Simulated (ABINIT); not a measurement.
# ZrC (Fm-3m) in ABINIT: further runs

Aim: see how the results for ZrC move with the level of theory and the settings. Levels: LDA, PBEsol, r2SCAN, PBE. Tasks: single point.

Program: ABINIT 10.8.3 (patched build). These are calculated values, not measurements. Logs are shortened: lines on timing, memory, paths and dates and some standing lists are left out, and cuts for length are marked. The log counts tension as positive stress, the text compression.

### 1 Starting point

Symmetry: Fm-3m, No. 225, cubic system. The conventional cell has a = 4.730 Å, b = 4.730 Å, c = 4.730 Å, α = 90.00°, β = 90.00°, γ = 90.00°. Zr (site symmetry m-3m) is surrounded by 6 C at 2.37 Å. Around C (site symmetry m-3m) lie 6 Zr at 2.37 Å.

### 2 Single point, LDA

Contents of run.abi:

```
# Pseudopotentials
pp_dirpath "./"
pseudos "Zr.LDA_PW-JTH.xml, C.LDA_PW-JTH.xml"

# Structure
acell 3*1.0 Angstrom
rprim
     0.0000000000     2.3650000000     2.3650000000
     2.3650000000     0.0000000000     2.3650000000
     2.3650000000     2.3650000000     0.0000000000
ntypat 2
znucl 40 6
natom 2
typat 1 2
xred
     0.5000000000     0.5000000000     0.5000000000
     0.0000000000     0.0000000000     0.0000000000

# Plane-wave basis
ecut 20.0
pawecutdg 40.0

# k points
kptopt 1
ngkpt 13 13 13
nshiftk 1
shiftk 0.0 0.0 0.0

# Exchange and correlation
ixc 7

# Bands and occupations
nband 12
occopt 3
tsmear 0.05 eV

# SCF cycle
nstep 100
tolvrs 1.0e-9

# Output
iomode 3
prtwf 0
prtden 0
prteig 0
prtebands 0
enunit 1
```

Potentials or basis: JTH PAW LDA v2.0.

Started as:

```
abinit run.abi > log 2>&1
```

run.abo:

```text
.Version 10.8.3 of ABINIT
 Symmetries : space group Fm -3 m (#225); Bravais cF (face-center cubic)
================================================================================
 Values of the parameters that define the memory need of the present run
     intxc =       0    ionmov =       0      iscf =      17    lmnmax =      18
     lnmax =       6     mgfft =      27  mpssoang =       3    mqgrid =    3001
     natom =       2  nloc_mem =       2    nspden =       1   nspinor =       1
    nsppol =       1      nsym =      48    n1xccc =       1    ntypat =       2
    occopt =       3   xclevel =       1
       mpw =         772          nfft =       19683          nkpt =          84
 PAW method is used; the additional fine FFT grid is defined by:
   mgfftf=        36    nfftf =     46656
================================================================================
================================================================================

--------------------------------------------------------------------------------
------------- Echo of variables that govern the present computation ------------
--------------------------------------------------------------------------------
 -outvars: echo values of preprocessed input variables --------
            acell      1.8897261259E+00  1.8897261259E+00  1.8897261259E+00 Bohr
              amu      9.12240000E+01  1.20110000E+01
             ecut      2.00000000E+01 Hartree
           enunit           1
                       outvar_i_n : Printing only first  50 k-points.
              ixc           7
                       outvar_i_n : Printing only first  50 k-points.
         kptrlatt       13    0    0      0   13    0      0    0   13
          kptrlen      8.21652843E+01
            natom           2
            nband          12
            ngfft          27      27      27
          ngfftdg          36      36      36
             nkpt          84
            nstep         100
             nsym          48
           ntypat           2
                       prtocc : prtvol=0, do not print more k-points.
           occopt           3
        pawecutdg      4.00000000E+01 Hartree
           prtden           0
        prtebands           0
           prteig           0
            prtwf           0
            rprim      0.0000000000E+00  2.3650000000E+00  2.3650000000E+00
                       2.3650000000E+00  0.0000000000E+00  2.3650000000E+00
                       2.3650000000E+00  2.3650000000E+00  0.0000000000E+00
          spgroup         225
           tolvrs      1.00000000E-09
           tsmear      1.83746611E-03 Hartree
            typat      1  2
           useylm           1
                       outvars : Printing only first  50 k-points.
           xangst      2.3650000000E+00  2.3650000000E+00  2.3650000000E+00
                       0.0000000000E+00  0.0000000000E+00  0.0000000000E+00
            xcart      4.4692022878E+00  4.4692022878E+00  4.4692022878E+00
                       0.0000000000E+00  0.0000000000E+00  0.0000000000E+00
             xred      5.0000000000E-01  5.0000000000E-01  5.0000000000E-01
                       0.0000000000E+00  0.0000000000E+00  0.0000000000E+00
            znucl       40.00000    6.00000

================================================================================

 chkinp: Checking input parameters for consistency.

================================================================================
== DATASET  1 ==================================================================

--- !DatasetInfo
iteration_state: {dtset: 1, }
dimensions: {natom: 2, nkpt: 84, mband: 12, nsppol: 1, nspinor: 1, nspden: 1, mpw: 772, }
cutoff_energies: {ecut:  20.0, pawecutdg:  40.0, }
electrons: {nelect:   1.60000000E+01, charge:   0.00000000E+00, occopt:   3.00000000E+00, tsmear:   1.83746611E-03, }
meta: {optdriver: 0, ionmov: 0, optcell: 0, iscf: 17, paral_kgb: 0, }
...

 Exchange-correlation functional for the present dataset will be:
  LDA: Perdew-Wang 92 LSD fit to Ceperley-Alder data - ixc=7
  J.P.Perdew and Y.Wang, PRB 45, 13244 (1992)

 Real(R)+Recip(G) space primitive vectors, cartesian coordinates (Bohr,Bohr^-1):
 R(1)=  0.0000000  4.4692023  4.4692023  G(1)= -0.1118768  0.1118768  0.1118768
 R(2)=  4.4692023  0.0000000  4.4692023  G(2)=  0.1118768 -0.1118768  0.1118768
 R(3)=  4.4692023  4.4692023  0.0000000  G(3)=  0.1118768  0.1118768 -0.1118768
 Unit cell volume ucvol=  1.7853363E+02 bohr^3
 Angles (23,13,12)=  6.00000000E+01  6.00000000E+01  6.00000000E+01 degrees

 Coarse grid specifications (used for wave-functions):

 getcut: wavevector=  0.0000  0.0000  0.0000  ngfft=  27  27  27
         ecut(hartree)=     20.000   => boxcut(ratio)=   2.04640

 Fine grid specifications (used for densities):

 getcut: wavevector=  0.0000  0.0000  0.0000  ngfft=  36  36  36
         ecut(hartree)=     40.000   => boxcut(ratio)=   2.00061

--- Pseudopotential description ------------------------------------------------
- pspini: atom type   1  psp file is ./Zr.LDA_PW-JTH.xml
 Pseudopotential format is: paw10
 basis_size (lnmax)=  6 (lmn_size= 18), orbitals=   0   0   1   1   2   2
 Spheres core radius: rc_sph= 2.22030268
 Shapefunction is BESSEL type: shapef(r,l)=aa(1,l)*jl(q(1,l)*r)+aa(2,l)*jl(q(2,l)*r)
 Radius for shape functions =  2.22030268
 Compensation charge density is not taken into account in XC energy/potential

- pspini: atom type   2  psp file is ./C.LDA_PW-JTH.xml
 Pseudopotential format is: paw10
 basis_size (lnmax)=  4 (lmn_size=  8), orbitals=   0   0   1   1
 Spheres core radius: rc_sph= 1.50736703
 Shapefunction is SIN type: shapef(r)=[sin(pi*r/rshp)/(pi*r/rshp)]**2
 Radius for shape functions =  1.30052589
 Compensation charge density is not taken into account in XC energy/potential

   3.17725389E+02                                ecore*ucvol(ha*bohr**3)
--------------------------------------------------------------------------------

================================================================================

--- !BeginCycle
iteration_state: {dtset: 1, }
solver: {iscf: 17, nstep: 100, nline: 4, wfoptalg: 10, }
tolerances: {tolvrs: 1.00E-09, }
...

     iter   Etot(hartree)      deltaE(h)  residm     nres2
 ETOT  1  -53.540624170949    -5.354E+01 3.056E-01 3.131E+01
 ETOT  2  -53.550189410292    -9.565E-03 2.987E-02 1.483E+01
 ETOT  3  -53.511164173709     3.903E-02 6.145E-03 5.447E-01
 ETOT  4  -53.510946123165     2.181E-04 8.604E-03 2.941E-02
 ETOT  5  -53.510870116251     7.601E-05 1.221E-03 8.982E-04
 ETOT  6  -53.510869826735     2.895E-07 2.225E-04 1.775E-05
 ETOT  7  -53.510869829790    -3.055E-09 1.848E-04 3.925E-06
 ETOT  8  -53.510869827176     2.614E-09 1.828E-04 6.978E-08
 ETOT  9  -53.510869827159     1.737E-11 3.344E-04 1.565E-08
 ETOT 10  -53.510869827134     2.500E-11 2.658E-04 2.282E-11

 At SCF step   10       nres2   =  2.28E-11 < tolvrs=  1.00E-09 =>converged.

 Cartesian components of stress tensor (hartree/bohr^3)
  sigma(1 1)=  4.30859673E-04  sigma(3 2)=  0.00000000E+00
  sigma(2 2)=  4.30859673E-04  sigma(3 1)=  0.00000000E+00
  sigma(3 3)=  4.30859673E-04  sigma(2 1)=  0.00000000E+00

--- !ResultsGS
iteration_state: {dtset: 1, }
comment   : Summary of ground state results
lattice_vectors:
- [  0.0000000,   4.4692023,   4.4692023, ]
- [  4.4692023,   0.0000000,   4.4692023, ]
- [  4.4692023,   4.4692023,   0.0000000, ]
lattice_lengths: [   6.32041,    6.32041,    6.32041, ]
lattice_angles: [ 60.000,  60.000,  60.000, ] # degrees, (23, 13, 12)
lattice_volume:   1.7853363E+02
convergence: {deltae:  2.500E-11, res2:  2.282E-11, residm:  2.658E-04, diffor: null, }
etotal    :  -5.35108698E+01
entropy   :   0.00000000E+00
fermie    :   4.09413508E-01
cartesian_stress_tensor: # hartree/bohr^3
- [  4.30859673E-04,   0.00000000E+00,   0.00000000E+00, ]
- [  0.00000000E+00,   4.30859673E-04,   0.00000000E+00, ]
- [  0.00000000E+00,   0.00000000E+00,   4.30859673E-04, ]
pressure_GPa:  -1.2676E+01
xred      :
- [  5.0000E-01,   5.0000E-01,   5.0000E-01, Zr]
- [  0.0000E+00,   0.0000E+00,   0.0000E+00,  C]
cartesian_forces: # hartree/bohr
- [ -0.00000000E+00,  -0.00000000E+00,  -0.00000000E+00, ]
- [ -0.00000000E+00,  -0.00000000E+00,  -0.00000000E+00, ]
force_length_stats: {min:   0.00000000E+00, max:   0.00000000E+00, mean:   0.00000000E+00, }
...

 Integrated electronic density in atomic spheres:
 ------------------------------------------------
 Atom  Sphere_radius  Integrated_density
    1        2.22030          9.03146268
    2        1.50737          2.37283740

================================================================================

 ----iterations are completed or convergence reached----

 Mean square residual over all n,k,spin=   30.127E-08; max=  26.584E-05
 reduced coordinates (array xred) for    2 atoms
       0.500000000000      0.500000000000      0.500000000000
       0.000000000000      0.000000000000      0.000000000000
 rms dE/dt=  0.0000E+00; max dE/dt=  0.0000E+00; dE/dt below (all hartree)
    1       0.000000000000      0.000000000000      0.000000000000
    2       0.000000000000      0.000000000000      0.000000000000

 cartesian coordinates (angstrom) at end:
    1      2.36500000000000     2.36500000000000     2.36500000000000
    2      0.00000000000000     0.00000000000000     0.00000000000000

 cartesian forces (hartree/bohr) at end:
    1     -0.00000000000000    -0.00000000000000    -0.00000000000000
    2     -0.00000000000000    -0.00000000000000    -0.00000000000000
 frms,max,avg= 0.0000000E+00 0.0000000E+00   0.000E+00  0.000E+00  0.000E+00 h/b

 cartesian forces (eV/Angstrom) at end:
    1     -0.00000000000000    -0.00000000000000    -0.00000000000000
    2     -0.00000000000000    -0.00000000000000    -0.00000000000000
 frms,max,avg= 0.0000000E+00 0.0000000E+00   0.000E+00  0.000E+00  0.000E+00 e/A
 length scales=  1.889726125908  1.889726125908  1.889726125908 bohr
              =  1.000000000000  1.000000000000  1.000000000000 angstroms
 Fermi (or HOMO) energy (eV) =  11.14071   Average Vxc (eV)= -12.35186
 Eigenvalues (   eV  ) for nkpt=  84  k points:
 kpt#   1, nband= 12, wtk=  0.00046, kpt=  0.0000  0.0000  0.0000 (reduced coord)
 -36.91346  -14.68234  -14.68234  -14.68234    0.01438   12.05900   12.05900   12.05900
  12.15553   12.15553   12.15553   13.86706
 prteigrs : prtvol=0 or 1, do not print more k-points.

--- !EnergyTerms
iteration_state     : {dtset: 1, }
comment             : Components of total free energy in Hartree
kinetic             :  1.52456908349473E+01
hartree             :  7.03015673590101E+00
xc                  : -8.81220938540029E+00
Ewald energy        : -4.68871307916027E+01
psp_core            :  1.77963889057079E+00
local_psp           : -3.34083581392433E+01
PAW spherical_terms :  1.15414439624634E+01
internal            : -5.35107678923638E+01
'-kT*entropy'       : -9.72597117166886E-05
total_energy        : -5.35108651520755E+01
total_energy_eV     : -1.45610482000973E+03
...

--- !EnergyTermsDC
iteration_state     : {dtset: 1, }
comment             : '"Double-counting" decomposition of free energy'
band_energy         : -3.95981892157669E+00
Ewald energy        : -4.68871307916027E+01
psp_core            :  1.77963889057079E+00
xc_dc               : -6.00077627239374E+00
PAW spherical_terms :  1.55731452758018E+00
internal            : -5.35107725674221E+01
'-kT*entropy'       : -9.72597117166886E-05
total_energy_dc     : -5.35108698271338E+01
total_energy_dc_eV  : -1.45610494722455E+03
...

--- !EnergyTermsWithPAWCore
iteration_state     : {dtset: 1, }
comment             : 'Components of total free energy, including PAW core contributions'
Total energy        : -3.63277422410695E+03
Total energy DC     : -3.63277422878201E+03
Total energy (eV)   : -9.88528225566182E+04
Total energy DC (eV): -9.88528226838330E+04
...

 Cartesian components of stress tensor (hartree/bohr^3)
  sigma(1 1)=  4.30859673E-04  sigma(3 2)=  0.00000000E+00
  sigma(2 2)=  4.30859673E-04  sigma(3 1)=  0.00000000E+00
  sigma(3 3)=  4.30859673E-04  sigma(2 1)=  0.00000000E+00

-Cartesian components of stress tensor (GPa)         [Pressure= -1.2676E+01 GPa]
- sigma(1 1)=  1.26763292E+01  sigma(3 2)=  0.00000000E+00
- sigma(2 2)=  1.26763292E+01  sigma(3 1)=  0.00000000E+00
- sigma(3 3)=  1.26763292E+01  sigma(2 1)=  0.00000000E+00

== END DATASET(S) ==============================================================
================================================================================

 -outvars: echo values of variables after computation  --------
            acell      1.8897261259E+00  1.8897261259E+00  1.8897261259E+00 Bohr
           etotal     -5.3510869827E+01
            fcart     -0.0000000000E+00 -0.0000000000E+00 -0.0000000000E+00
                      -0.0000000000E+00 -0.0000000000E+00 -0.0000000000E+00
            rprim      0.0000000000E+00  2.3650000000E+00  2.3650000000E+00
                       2.3650000000E+00  0.0000000000E+00  2.3650000000E+00
                       2.3650000000E+00  2.3650000000E+00  0.0000000000E+00
           strten      4.3085967277E-04  4.3085967277E-04  4.3085967277E-04
                       0.0000000000E+00  0.0000000000E+00  0.0000000000E+00
           xangst      2.3650000000E+00  2.3650000000E+00  2.3650000000E+00
                       0.0000000000E+00  0.0000000000E+00  0.0000000000E+00
             xred      5.0000000000E-01  5.0000000000E-01  5.0000000000E-01
                       0.0000000000E+00  0.0000000000E+00  0.0000000000E+00
 Calculation completed.
```

It took 24 s on 1 thread of Arm Neoverse V1, shared host; peak memory 0.1 GiB.

Results:

```
Free energy                                           : -1456.1049 eV
Pressure                                              : -12.7 GPa
Band gap on the k mesh                                : none (metal or under the smearing width)
Valence electrons inside the program's atomic spheres : Zr 9.03; C 2.37
```

Levels at points of the mesh, in eV from the Fermi level:
| k point | band 6 | band 7 | band 8 | band 9 | band 10 | band 11 |
| --- | --- | --- | --- | --- | --- | --- |
| (0.00, 0.00, 0.00) | 0.92 | 0.92 | 0.92 | 1.01 | 1.01 | 1.01 |

(Part 1 of 3 ends here.)
